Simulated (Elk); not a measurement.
## Polar Kerr spectrum of Gd (P63/mmc)

```
Gd
1.0
     3.63600    0.00000    0.00000
    -1.81800    3.14887    0.00000
     0.00000    0.00000    5.78260
Gd
2
Direct
  0.33333 0.66667 0.25000
  0.66667 0.33333 0.75000
```

The geometry is a structure as deposited in COD, held fixed and not relaxed.

Functional, mesh and filling: PBE, 8×8×5 k mesh, Fermi–Dirac smearing of 0.05 eV. Elk is version 11.2.3 with local patches, all-electron APW+lo. Site moments are integrated in spheres about the atoms. Seed fields start moments on Gd1↑, Gd2↑.

Spin–orbit coupling is on, with moments along z. The ground state is converged again, to looser thresholds, on a 12×12×7 mesh, where the moments are read and the optical conductivity of independent particles is summed with a Lorentzian width of 0.5 eV and a Drude term of the same width. θ + iε = −σxy/(σxx √(1 + 4πiσxx/ω)) for light along z, polarised along x, and the spin magnetisation along +z, which has the majority spins' angular momentum along −z.

Site moments (μB): Gd1 7.14, Gd2 7.14. Cell moment 15.11 μB. Orbital moments in the spheres (μB, signed like the spin moments): Gd1 +0.228, Gd2 +0.228.

Q: Where is the Kerr rotation largest under 7 eV, and what does the spectrum look like?

A: -0.51° at 7.0 eV, at the edge of that range.
```tsv
ħω (eV)	rotation θ (°)	ellipticity ε (°)	Re σxx (10¹⁵ s⁻¹)	ω Im σxy (10³⁰ s⁻²)
0.40	+0.137	-0.025	4.61	-0.051
0.60	+0.137	+0.022	4.39	-0.072
0.80	+0.097	+0.046	4.30	-0.067
1.00	+0.056	+0.025	4.24	-0.042
1.20	+0.050	-0.018	4.18	-0.027
1.40	+0.072	-0.041	4.14	-0.036
1.60	+0.087	-0.045	4.15	-0.050
1.80	+0.093	-0.057	4.17	-0.057
2.00	+0.117	-0.077	4.16	-0.080
2.20	+0.159	-0.075	4.12	-0.133
2.39	+0.188	-0.041	4.01	-0.184
2.59	+0.181	-0.006	3.84	-0.189
2.79	+0.160	-0.003	3.65	-0.167
2.99	+0.163	-0.019	3.46	-0.167
3.19	+0.180	-0.019	3.29	-0.182
3.39	+0.192	-0.015	3.16	-0.191
3.59	+0.210	-0.013	3.04	-0.207
3.79	+0.230	+0.001	2.90	-0.220
3.99	+0.244	+0.014	2.74	-0.224
4.19	+0.262	+0.027	2.62	-0.229
4.39	+0.288	+0.043	2.53	-0.243
4.59	+0.323	+0.073	2.46	-0.265
4.79	+0.353	+0.125	2.39	-0.280
4.99	+0.369	+0.192	2.32	-0.280
5.19	+0.370	+0.269	2.25	-0.263
5.39	+0.355	+0.361	2.16	-0.227
5.59	+0.296	+0.470	2.07	-0.157
5.79	+0.175	+0.544	1.99	-0.058
5.99	+0.058	+0.542	1.94	+0.010
6.19	-0.005	+0.530	1.94	+0.034
6.39	-0.063	+0.556	1.97	+0.062
6.59	-0.172	+0.600	1.98	+0.129
6.78	-0.341	+0.595	2.00	+0.238
6.98	-0.511	+0.503	2.04	+0.359
```

Elk makes no search for lower states. An unnamed-code run of the same cell ends with similar spin moments, but no second code checked the orbital moments or the optical spectrum, which moves with the basis, the empty states and the mesh. Without U a semilocal functional puts the f levels too near the Fermi level, which can change moments and the order of magnetic states; site and cell moments are spin moments. With open f shells a run can end in a state that isn't the lowest. Elk adds the coupling by second variation, which makes splittings of heavy p states low. These are results for the start and cell typed. The real compound can order otherwise, in a larger cell, or not at all, since semilocal functionals at zero temperature often overstate magnetism.

Cost: the Elk run behind this (2 atoms in its input) took 2.5 min of wall time on 2 threads of Arm Neoverse V2. Command: `OMP_NUM_THREADS=2 elk`. The host was shared, so the time is rough.
